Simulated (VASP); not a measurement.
GaAs:

```
As Ga
1.0
     3.99359    0.00000    0.00000
    -1.99680    3.45855    0.00000
     0.00000    0.00000    6.58611
As Ga
2 2
Direct
  0.66667 0.33333 0.87402
  0.33333 0.66667 0.37402
  0.66667 0.33333 0.49998
  0.33333 0.66667 0.99998
```

Measurements of this composition are mostly on another form, of space group No. 216.

```yaml
Program: VASP 6.6.1
Task: relaxation of cell and atoms
Functional: vdW-DF
Potentials_or_basis: VASP PAW PBE potentials, release 64 (As, Ga_d)
Cutoff: 600 eV
k_mesh: 8 × 8 × 4
Occupations: fermi-dirac, width 0.05 eV
Spin: no spin polarisation
```

At the start: pressure 6.0 GPa; volume 22.74 Å³/atom.

Task: How do energy, volume and symmetry change on relaxing?

Result: Over 5 steps the energy falls by 38.1 meV/atom and the volume is 24.97 Å³/atom (+9.8 %); space group P6_3mc (No. 186, to 0.05 Å).

Step by step:
```csv
step,energy change (eV),largest force (eV/Å),pressure (GPa),volume (Å³)
1,0.0000,0.0335,5.98,90.97
2,-0.1410,0.0179,-1.31,102.60
3,-0.1523,0.0059,0.04,99.83
4,-0.1523,0.0071,-0.06,100.02
5,-0.1523,0.0035,0.00,99.89
```

Final structure:
```
As Ga
1.0
     4.11860    0.00000    0.00000
    -2.05930    3.56681    0.00000
     0.00000    0.00000    6.80000
As Ga
2 2
Cartesian
  2.0593 1.1889 5.9423
  0.0000 2.3779 2.5423
  2.0593 1.1889 3.4009
  0.0000 2.3779 0.0009
```

Caveat: the PAW data sets were made with another functional, which shifts forces and pressure a little.

Cost: the vdW-DF cell relaxation behind this (4 atoms in its input) took 12 min (wall time) on one MPI rank of Intel Xeon Platinum 8559C (Emerald Rapids). The command was `mpirun -np 1 vasp_std > vasp.out`. The host was shared with other jobs, which can slow a run.
